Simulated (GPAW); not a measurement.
# CsAu (Pm-3m) in GPAW: a series of runs

Runs on CsAu. Level: r2SCAN. Tasks: band structure, equation of state.

Everything below comes from runs of GPAW 26.7.0. Logs are shortened: lines on timing, memory, paths and dates and some standing lists are left out, and cuts for length are marked. The log counts tension as positive stress, the text compression.

**1. The crystal as given**

Symmetry: Pm-3m, No. 221, cubic system. Conventional cell: a = 4.258 Å, b = 4.258 Å, c = 4.258 Å, α = 90.00°, β = 90.00°, γ = 90.00°. Au (site symmetry m-3m) has 8 Cs at 3.69 Å as nearest neighbours. Cs (site symmetry m-3m) is surrounded by 8 Au at 3.69 Å.

**2. Band structure, r2SCAN**

Input file run.py:

```python
from ase import Atoms
from ase.dft.bandgap import bandgap
from ase.io import write
from ase.units import GPa
from gpaw import GPAW, PW

atoms = Atoms(['Au', 'Cs'],
              cell=[[4.258, 0.0, 0.0],
                    [0.0, 4.258, 0.0],
                    [0.0, 0.0, 4.258]],
              scaled_positions=[[0.0, 0.0, 0.0],
                                [0.5, 0.5, 0.5]],
              pbc=True)

calc = GPAW(mode=PW(600),
            xc='MGGA_X_R2SCAN+MGGA_C_R2SCAN',
            kpts={'size': (6, 6, 6), 'gamma': True},
            occupations={'name': 'fermi-dirac', 'width': 0.05},
            nbands=20,
            convergence={'density': 1e-05, 'energy': 1e-05},
            maxiter=150,
            txt='gpaw.txt')
atoms.calc = calc
energy = atoms.get_potential_energy()
forces = atoms.get_forces()
stress = atoms.get_stress()
calc.write('gs.gpw')
write('result.traj', atoms)
print(f'Energy: {energy:.6f} eV')
print('Forces (eV/A):')
print(forces.round(4))
print('Stress (GPa):', (stress / GPa).round(3))
print('Fermi level:', round(calc.get_fermi_level(), 4), 'eV')
print(f'Gap: {bandgap(calc)[0]:.4f} eV, direct: {bandgap(calc, direct=True)[0]:.4f} eV')

path = atoms.cell.bandpath('GXMGRX,MR', npoints=100, eps=1e-4)
bs_calc = calc.fixed_density(kpts=path, symmetry='off', nbands=35,
                             convergence={'bands': 'CBM+6.0', 'eigenstates': 1e-6}, txt='bands.txt')
bs = bs_calc.band_structure()
bs.write('bs.json')
print(f'Gap on the path: {bandgap(bs_calc)[0]:.4f} eV')
```

Potentials or basis: GPAW PAW data sets (gpaw-data 1.2.1), pw.

The run is started by

```
$ OMP_NUM_THREADS=1 python run.py
```

gpaw.txt:

```text
__  _  _
 | _ |_)|_||  |
 |__||  | ||/\| - 26.7.0

Input parameters:
  mode=PW(ecut=600.0),
  convergence={'density': 1e-05, 'energy': 1e-05},
  kpts=MonkhorstPack(size=(6, 6, 6), gamma=True),
  maxiter=150,
  nbands=20,
  occupations=Occupations(name='fermi-dirac', width=0.05),
  xc=XC(name='MGGA_X_R2SCAN+MGGA_C_R2SCAN')

Diagonalizing LCAO Hamiltonian
Converting LCAO to pw mode
    .---------.
   /|         |
  / |         |
 *  |         |
 |  |  Cs     |
 |  .---------.
 | /         /
 |/         /
 Au--------*

Atoms  # Å, Bohr magnetons
|   | symbol |        x |        y |        z |    initial magnetic moments |
|---|--------|----------|----------|----------|-----------------------------|
| 0 |     Au | 0.000000 | 0.000000 | 0.000000 | ( 0.0000,  0.0000,  0.0000) |
| 1 |     Cs | 2.129000 | 2.129000 | 2.129000 | ( 0.0000,  0.0000,  0.0000) |

Unit cell  # Å
| periodic |        x |        y |        z |  lengths |    angles |
|----------|----------|----------|----------|----------|-----------|
|      yes | 4.258000 | 0.000000 | 0.000000 | 4.258000 | 90.000000 |
|      yes | 0.000000 | 4.258000 | 0.000000 | 4.258000 | 90.000000 |
|      yes | 0.000000 | 0.000000 | 4.258000 | 4.258000 | 90.000000 |

Number of symmetries: 48
Symmetry operations  # r_c * U_cc + t_c -> r_c
|    | kind |            matrix            |
|----|------|------------------------------|
|  0 |  E   |  1, 0, 0,  0, 1, 0,  0, 0, 1 |
|  1 |  σ   |  1, 0, 0,  0, 1, 0,  0, 0,-1 |
|  2 |  σ   |  1, 0, 0,  0, 0, 1,  0, 1, 0 |
|  3 |  C4  |  1, 0, 0,  0, 0, 1,  0,-1, 0 |
|  4 |  C4  |  1, 0, 0,  0, 0,-1,  0, 1, 0 |
|  5 |  σ   |  1, 0, 0,  0, 0,-1,  0,-1, 0 |
|  6 |  σ   |  1, 0, 0,  0,-1, 0,  0, 0, 1 |
|  7 |  C2  |  1, 0, 0,  0,-1, 0,  0, 0,-1 |
|  8 |  σ   |  0, 1, 0,  1, 0, 0,  0, 0, 1 |
|  9 |  C2  |  0, 1, 0,  1, 0, 0,  0, 0,-1 |
| 10 |  C3  |  0, 1, 0,  0, 0, 1,  1, 0, 0 |
| 11 |  S6  |  0, 1, 0,  0, 0, 1, -1, 0, 0 |
| 12 |  S6  |  0, 1, 0,  0, 0,-1,  1, 0, 0 |
| 13 |  C3  |  0, 1, 0,  0, 0,-1, -1, 0, 0 |
| 14 |  C4  |  0, 1, 0, -1, 0, 0,  0, 0, 1 |
| 15 |  S4  |  0, 1, 0, -1, 0, 0,  0, 0,-1 |
| 16 |  C3  |  0, 0, 1,  1, 0, 0,  0, 1, 0 |
| 17 |  S6  |  0, 0, 1,  1, 0, 0,  0,-1, 0 |
| 18 |  σ   |  0, 0, 1,  0, 1, 0,  1, 0, 0 |
| 19 |  C4  |  0, 0, 1,  0, 1, 0, -1, 0, 0 |
| 20 |  C2  |  0, 0, 1,  0,-1, 0,  1, 0, 0 |
| 21 |  S4  |  0, 0, 1,  0,-1, 0, -1, 0, 0 |
| 22 |  S6  |  0, 0, 1, -1, 0, 0,  0, 1, 0 |
| 23 |  C3  |  0, 0, 1, -1, 0, 0,  0,-1, 0 |
| 24 |  S6  |  0, 0,-1,  1, 0, 0,  0, 1, 0 |
| 25 |  C3  |  0, 0,-1,  1, 0, 0,  0,-1, 0 |
| 26 |  C4  |  0, 0,-1,  0, 1, 0,  1, 0, 0 |
| 27 |  σ   |  0, 0,-1,  0, 1, 0, -1, 0, 0 |
| 28 |  S4  |  0, 0,-1,  0,-1, 0,  1, 0, 0 |
| 29 |  C2  |  0, 0,-1,  0,-1, 0, -1, 0, 0 |
| 30 |  C3  |  0, 0,-1, -1, 0, 0,  0, 1, 0 |
| 31 |  S6  |  0, 0,-1, -1, 0, 0,  0,-1, 0 |
| 32 |  C4  |  0,-1, 0,  1, 0, 0,  0, 0, 1 |
| 33 |  S4  |  0,-1, 0,  1, 0, 0,  0, 0,-1 |
| 34 |  S6  |  0,-1, 0,  0, 0, 1,  1, 0, 0 |
| 35 |  C3  |  0,-1, 0,  0, 0, 1, -1, 0, 0 |
| 36 |  C3  |  0,-1, 0,  0, 0,-1,  1, 0, 0 |
| 37 |  S6  |  0,-1, 0,  0, 0,-1, -1, 0, 0 |
| 38 |  σ   |  0,-1, 0, -1, 0, 0,  0, 0, 1 |
| 39 |  C2  |  0,-1, 0, -1, 0, 0,  0, 0,-1 |
| 40 |  σ   | -1, 0, 0,  0, 1, 0,  0, 0, 1 |
| 41 |  C2  | -1, 0, 0,  0, 1, 0,  0, 0,-1 |
| 42 |  C2  | -1, 0, 0,  0, 0, 1,  0, 1, 0 |
| 43 |  S4  | -1, 0, 0,  0, 0, 1,  0,-1, 0 |
| 44 |  S4  | -1, 0, 0,  0, 0,-1,  0, 1, 0 |
| 45 |  C2  | -1, 0, 0,  0, 0,-1,  0,-1, 0 |
| 46 |  C2  | -1, 0, 0,  0,-1, 0,  0, 0, 1 |
| 47 |  i   | -1, 0, 0,  0,-1, 0,  0, 0,-1 |

BZ-sampling:
  Number of BZ points: 216
  Number of IBZ points: 20

  Monkhorst-Pack size: [6, 6, 6]
  Monkhorst-Pack shift: [0.08333333333333333, 0.08333333333333333, 0.08333333333333333]

K-points  # in reciprocal-cell coordinates
|     |                                coordinates |     weight |
|-----|--------------------------------------------|------------|
|   0 | (  0.00000000,   0.00000000,   0.00000000) | 0.00462963 |
|   1 | (  0.16666667,   0.00000000,   0.00000000) | 0.02777778 |
|   2 | (  0.16666667,   0.16666667,   0.00000000) | 0.05555556 |
|   3 | (  0.16666667,   0.16666667,   0.16666667) | 0.03703704 |
|   4 | (  0.33333333,   0.00000000,   0.00000000) | 0.02777778 |
|   5 | (  0.33333333,   0.16666667,   0.00000000) | 0.11111111 |
|   6 | (  0.33333333,   0.16666667,   0.16666667) | 0.11111111 |
|   7 | (  0.33333333,   0.33333333,   0.00000000) | 0.05555556 |
|   8 | (  0.33333333,   0.33333333,   0.16666667) | 0.11111111 |
|   9 | (  0.33333333,   0.33333333,   0.33333333) | 0.03703704 |
| ... |                                            |            |
|  19 | (  0.50000000,   0.50000000,   0.50000000) | 0.00462963 |

Plane wave coefficients: 2601
Cutoff: 600.0 eV

Spin-components: 1 (collinear spins)
Bands:           20
Projectors:      11
Spin-degeneracy: 2
Datatype:        complex128

Parallelization:
  kpt:    1
  domain: 1
  band:   1

Density:
  Valence electrons: 20.0
  Components: 1
  Grid points: [25 25 25]
  Charge: 0.0  # |e|

Potential:
  Grid points: [25 25 25]

species:
  Au:
    name:    Gold
    Z:       79.0
    valence: 11
    core:    68
    charge:  0.0  # [|e|]
    compensation charges:
      type: gauss
      rc: 0.42  # [Å]
      lmax: 2
    cutoffs:
      filter: 2.33  # [Å]
      core: 2.81  # [Å]
    projectors
    | kind |    occ | energy [eV] | rcut [Å] |
    |------|--------|-------------|----------|
    |   6s |  1.000 |      -5.728 |    1.323 |
    |   6p |  0.000 |      -0.775 |    1.323 |
    |   5d | 10.000 |      -6.891 |    1.323 |
    |    s |        |      21.484 |    1.323 |
    |    p |        |      26.436 |    1.323 |
    |    d |        |      20.321 |    1.323 |

    Using partial waves for Au as LCAO basis

  Cs:
    name:    Caesium
    Z:       55.0
    valence: 9
    core:    46
    charge:  0.0  # [|e|]
    compensation charges:
      type: gauss
      rc: 0.33  # [Å]
      lmax: 2
    cutoffs:
      filter: 2.06  # [Å]
      core: 2.51  # [Å]
    projectors
    | kind |    occ | energy [eV] | rcut [Å] |
    |------|--------|-------------|----------|
    |   5s |  2.000 |     -26.706 |    1.164 |
    |   6s |  1.000 |      -2.085 |    1.164 |
    |   5p |  6.000 |     -13.523 |    1.058 |
    |    p |        |      13.688 |    1.058 |
    |    d |        |       0.000 |    1.058 |

    Using partial waves for Cs as LCAO basis

Reference energy: -728398.347595  # eV

eigensolver:
  PPCG
  Converge bands: occupied
  niter=2

density mixing:
  MSR1-Mixer
  Pratt-step length: 0.05
  Maximum mixing coefficient: 0.75
  Old densities: 10
  SVD Regularization: 0.005
  Good broyden scale: 1.0
  Trust region scale: 1.0
  Backstep threshold: 4.0
  History deletion threshold: 6.0
  Fourier metric: weight=20.0, sigma=0.015

occupation numbers:
  Fermi-Dirac:
    width: 0.0500  # eV

poisson solver:
  ecut: 4800.0  # eV

xc functional:
  name: MGGA_X_R2SCAN+MGGA_C_R2SCAN with 2 nearest neighbor stencil

convergence criteria:
- Maximum integral of absolute [dens]ity change: 1e-05 electrons / valence electron
- Maximum [total energy] change in last 3 cyles: 1e-05 eV / valence electron
- Maximum integral of absolute [eigenst]ate change: 4e-08 eV^2 / valence electron
maximum number of iterations: 150

SCF iterations
|iter     | |      energy | eigst |  dens |
|---------|-|-------------|-------|-------|
|iter:   1| |  -40.690524 | -0.36 |       |
|iter:   2| |  -36.527418 | -1.39 | -1.18 |
|iter:   3| |  -36.414511 | -2.48 | -1.30 |
|iter:   4| |  -36.336437 | -2.71 | -1.40 |
|iter:   5| |  -36.320611 | -3.09 | -1.57 |
|iter:   6| |  -36.303208 | -2.91 | -1.75 |
|iter:   7| |  -36.301990 | -4.21 | -2.07 |
|iter:   8| |  -36.299062 | -3.57 | -2.17 |
|iter:   9| |  -36.298966 | -4.53 | -2.70 |
|iter:  10| |  -36.299012c| -5.13 | -3.08 |
|iter:  11| |  -36.299012c| -6.73 | -4.29 |
|iter:  12| |  -36.299012c| -7.50c| -4.81 |
|iter:  13| |  -36.299012c| -8.01c| -5.42c|

Converged in 13 steps
Energy contributions relative to reference atoms: (reference = -728398.347595)

Energy contributions:
  Kinetic:          -3.885303
  Coulomb:           3.950594
  Zero:             -0.379674
  External:          0.000000
  Xc:              -35.984628
  Entropy:          -0.000000
  Spinorbit:         0.000000
  ----------------------------
  Free energy:     -36.299012
  Extrapolated:    -36.299012

dipole moment: (-14.698547, -14.698547, -14.698547)  # |e|*Ang

Fermi level: 4.847
Eigenvalues  # (at kpt = [0.000, 0.000, 0.000])
| band index |      eig [eV] | occ [0-2] |
|------------|---------------|-----------|
|          0 |       -17.978 |     2.000 |
|        ... |               |           |
|          2 |        -4.205 |     2.000 |
|          3 |        -4.205 |     2.000 |
|          4 |         1.227 |     2.000 |
|          5 |         1.593 |     2.000 |
|          6 |         1.593 |     2.000 |
|          7 |         2.008 |     2.000 |
[... 8 lines left out ...]
|         16 |        12.918 |     0.000 |
|         17 |        12.918 |     0.000 |
|        ... |               |           |
|         19 |        17.046 |     0.000 |

Gap: 1.245 eV
Transition (v -> c):
  (s=0, k=19, n=9, [0.50, 0.50, 0.50]) -> (s=0, k=10, n=10, [0.50, 0.00, 0.00])
Direct/indirect transitions are different
Direct gap: 1.787 eV
Transition at: (s=0, k=19, n=9, [0.50, 0.50, 0.50])

Forces  # eV/Ang
|       x |       y |       z |
|---------|---------|---------|
| 0.00000 | 0.00000 | 0.00000 |  # Au   0
| 0.00000 | 0.00000 | 0.00000 |  # Cs   1

Stress tensor  # eV/Ang^3
|         x |         y |         z |
|-----------|-----------|-----------|
| -0.001848 |  0.000000 |  0.000000 |
|  0.000000 | -0.001848 |  0.000000 |
|  0.000000 |  0.000000 | -0.001848 |

# Writing to gs.gpw (mode='')
```

It took 6.2 min on 1 thread of Intel Xeon at 2.50GHz (Skylake/Cascade Lake), shared host; peak memory 0.56 GiB.

Results:

```
Free energy             : -36.2990 eV
Pressure                : 0.3 GPa
Band gap on the k mesh  : 1.25 eV, indirect (least direct gap 1.79 eV)
Band gap along the path : 1.25 eV, indirect (least direct gap 1.79 eV)
```

Levels at the corners of the path, in eV from the valence-band top:
| point | band 8 | band 9 | band 10 | band 11 | band 12 | band 13 |
| --- | --- | --- | --- | --- | --- | --- |
| Γ | -2.24 | -2.24 | -2.24 | 4.30 | 4.30 | 6.92 |
| X | -2.22 | -2.21 | -0.93 | 1.25 | 4.29 | 4.79 |
| M | -2.40 | -2.02 | -1.20 | 3.82 | 3.82 | 4.82 |
| Γ | -2.24 | -2.24 | -2.24 | 4.30 | 4.30 | 6.92 |
| R | -2.01 | -2.01 | 0.00 | 1.79 | 1.79 | 1.79 |
| X | -2.22 | -2.21 | -0.93 | 1.25 | 4.29 | 4.79 |
| M | -2.40 | -2.02 | -1.20 | 3.82 | 3.82 | 4.82 |
| R | -2.01 | -2.01 | 0.00 | 1.79 | 1.79 | 1.79 |

Caveat: with these Cu and Au data sets, volumes or pressures lay over 1.5 % or 2 GPa off other programs in two to four cells of ten; the PAW data sets were made with another functional, which shifts forces and pressure a little; spin-orbit coupling is left out, which moves the levels of the heavy elements. r2SCAN opens gaps a little over a GGA but as a rule still falls short of measured ones.

(Continued in part 2 of 2.)
